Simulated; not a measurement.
Crystal: KNi2S2.

```xyz
5
Lattice="-1.8955 1.8955 6.4145 1.8955 -1.8955 6.4145 1.8955 1.8955 -6.4145" Properties=species:S:1:pos:R:3 pbc="T T T"
Ni    1.8955    0.0000    3.2073
Ni    0.0000    1.8955    3.2073
K     0.0000    0.0000    0.0000
S     0.0000    0.0000    8.2106
S     0.0000    0.0000    4.6184
```

| Item | Value |
| --- | --- |
| Program | unnamed code |
| Task | relaxation of cell and atoms |
| Functional | BLYP |
| Dispersion | D3(BJ) |
| Potentials or basis | built-in PAW |
| Cutoff | 420 eV (not typed: the program's choice for these potentials) |
| k mesh | 10 × 10 × 10 |
| Occupations | fermi-dirac, width 0.05 eV |
| Spin | collinear spin, ferromagnetic start |
| Starting moments | [1.0, 1.0, 0.0, 0.0, 0.0] μB |

At the start: volume 18.44 Å³/atom.

**Question.** Where does the relaxation end?

**Answer.** It ends after 11 steps and the volume is 17.24 Å³/atom (-6.5 %); space group I4/mmm (No. 139, to 0.05 Å); moment 0.00 μB per cell.

The path:
```csv
step,energy change (eV),largest force (eV/Å),volume (Å³)
1,0.0000,0.9155,92.19
2,-0.0912,0.4918,90.96
3,-0.1384,0.0700,87.05
4,-0.1422,0.0549,87.22
5,-0.1459,0.1190,87.11
6,-0.1520,0.1935,87.01
7,-0.1734,0.0664,86.86
8,-0.1753,0.0517,86.02
9,-0.1759,0.0188,86.17
10,-0.1760,0.0023,86.19
11,-0.1752,0.0025,86.19
```

Final structure:
```
Ni K S
1.0
    -1.89005    1.89005    6.03173
     1.89005   -1.89005    6.03173
     1.89005    1.89005   -6.03173
Ni K S
2 1 2
Cartesian
  1.8900 0.0000 3.0159
  0.0000 1.8900 3.0159
  0.0000 0.0000 0.0000
  0.0000 0.0000 7.8119
  0.0000 0.0000 4.2515
```

Caveat: the plane-wave basis is chosen anew once the cell has moved, so the energies of steps on either side of that aren't comparable; the PAW data sets come from PBE, with cores solved anew for the run's functional, which leaves a small shift of forces and pressure; the starting moments weren't kept.

Time and hardware: the BLYP+D3(BJ) cell relaxation behind this (5 atoms in its input) took 72 s on 2 threads of AMD EPYC 9R45 (Zen 5), with a peak memory of 0.81 GiB. Command: `dft run input.yaml --threads 2 --pin off --max-ram 5632MiB --backend cpu --events-out ev --progress --plain --runs-dir out`. The host was shared, and the program was a development build.
